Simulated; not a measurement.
# What moves the pressure of ZrO?

```yaml
crystal:
  lattice:
    - [0.00000, 2.31000, 2.31000]
    - [2.31000, 0.00000, 2.31000]
    - [2.31000, 2.31000, 0.00000]
  atoms:
    - { symbol: Zr, position: [0.00000, 0.00000, 0.00000] }
    - { symbol: O, position: [0.50000, 0.50000, 0.50000] }
```

Atoms are numbered in the order listed.

The geometry is COD entry 9008779, unchecked; take it as a test cell.

Theory: DFT, PBE, all-electron LAPW, scalar-relativistic.

The runs use a Γ-centred 10×10×10 k mesh, Fermi–Dirac smearing of 0.02 eV, basis error target 0.5 meV/atom, no spin polarisation.

In this reference run the pressure is -3.0 GPa (positive in compression). Each change below is made alone, on the same k mesh, with fractional coordinates held unless an atom is moved; x, y and z are the Cartesian axes.

Q: One change shifts the pressure by -3.7 GPa. Which?
A. volume scaled by 1.02
B. functional r2scan
C. xy engineering shear strain of +2 %
D. atom 1 (Zr) moved by (0.2000, 0.0000, 0.0000) Å
E. functional lda
F. functional pbesol

A: A. The others give: xy engineering shear strain of +2 %, +0.1 GPa; atom 1 (Zr) moved by (0.2000, 0.0000, 0.0000) Å, +4.3 GPa; functional pbesol, -7.6 GPa; functional lda, -12.7 GPa; functional r2scan, -2.7 GPa.

Run times: 7 timed runs behind this (inputs of 2 atoms) took 9.7 to 25 s of wall time each (median 14 s), on one thread of Arm Neoverse V2 (where recorded). Launch command of the longest: `dft run input.yaml --threads 1 --pin off --max-ram 2048MiB --backend cpu --events-out ev --progress --plain --runs-dir out`. Some hosts were shared, so the times are rough. The program was a development build.
